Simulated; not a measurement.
CO2:

```
O C
1.0
     5.62000    0.00000    0.00000
     0.00000    5.62000    0.00000
     0.00000    0.00000    5.62000
O C
8 4
Direct
  0.16700 0.33300 0.66700
  0.33300 0.66700 0.16700
  0.66700 0.16700 0.33300
  0.83300 0.83300 0.83300
  0.83300 0.66700 0.33300
  0.66700 0.33300 0.83300
  0.33300 0.83300 0.66700
  0.16700 0.16700 0.16700
  0.00000 0.50000 0.50000
  0.50000 0.50000 0.00000
  0.50000 0.00000 0.50000
  0.00000 0.00000 0.00000
```

Base run:

| Item | Value |
| --- | --- |
| Program | unnamed code |
| Functional | HSE06 |
| Potentials or basis | built-in PAW |
| Cutoff | 420 eV (not typed: the program's choice for these potentials) |
| k mesh | 4 × 4 × 4 |
| Occupations | fermi-dirac, width 0.05 eV |
| Spin | no spin polarisation |

Its results: band gap on the k mesh 2.98 eV, direct; pressure -42.2 GPa; largest force 11.108 eV/Å.

**Question.** The run is repeated on the same cell with these changes: functional from HSE06 to PBE0. What comes out?

**Answer.** Band gap on the k mesh 3.73 eV, direct; pressure -42.4 GPa; largest force 11.136 eV/Å.

Caveats: the pressure on the cell as given is tens of GPa; the PAW data sets come from PBE, with cores solved anew for the run's functional, which leaves a small shift of forces and pressure; forces of over 1 eV/Å show positions far from the minimum, so gaps and moduli don't describe the material at rest; the thresholds are loose for stress.

A k mesh can miss the band edges.

Wall time of the runs with 12 atoms in the input: HSE06 single point, 20 s; PBE0 single point, 37 s. They ran on one NVIDIA H100 GPU, with 2 threads of AMD EPYC 7R13 (Zen 3). The times give a sense of scale, and aren't a controlled comparison. The hosts were shared, so the times are rough. The program was a development build.
